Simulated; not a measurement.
Crystal: MnGe.

```
CELL_PARAMETERS angstrom
4.72500 0.00000 0.00000
0.00000 4.72500 0.00000
0.00000 0.00000 4.72500
ATOMIC_POSITIONS crystal
Ge 0.15764 0.15764 0.15764
Ge 0.65764 0.34236 0.84236
Ge 0.84236 0.65764 0.34236
Ge 0.34236 0.84236 0.65764
Mn 0.86289 0.86289 0.86289
Mn 0.36289 0.63711 0.13711
Mn 0.13711 0.36289 0.63711
Mn 0.63711 0.13711 0.36289
```

The cell is a database's computed one.

Base run:

- Program: an electronic-structure code
- Functional: PBEsol
- Potentials or basis: built-in PAW
- Cutoff: 420 eV (not typed: the program's choice for these potentials)
- k mesh: 6 × 6 × 6
- Occupations: fermi-dirac, width 0.05 eV
- Spin: collinear spin, ferromagnetic start
- Starting moments: [0.0, 0.0, 0.0, 0.0, 4.0, 4.0, 4.0, 4.0] μB

Its results: band gap on the k mesh none (metal or under the smearing width); pressure -4.3 GPa; net moment 7.70 μB per cell; site moments Ge -0.09; Mn +2.00 μB; largest force 0.071 eV/Å.

Problem. The run is repeated on the same cell with these changes: functional from PBEsol to LDA. What comes out?

Solution. Band gap on the k mesh none (metal or under the smearing width); pressure -10.3 GPa; net moment 7.22 μB per cell; site moments Ge -0.07; Mn +1.85 μB; largest force 0.163 eV/Å.

LDA binds more tightly than PBEsol, so the same cell stands under less pressure.

Caveats: the PAW data sets come from PBE, with cores solved anew for the run's functional, which leaves a small shift of forces and pressure.

Wall times with 8 atoms in the input: PBEsol single point, 45 s on 4 threads of Arm Neoverse V1; LDA band structure, 67 s on 4 threads of Intel Xeon at 2.5 GHz (Skylake/Cascade Lake). Launch command: `dft run input.yaml --threads 4 --pin off --max-ram 11264MiB --backend cpu --events-out ev --progress --plain --runs-dir out`. The times give a sense of scale, and aren't a controlled comparison. The hosts were shared, and the program was a development build.
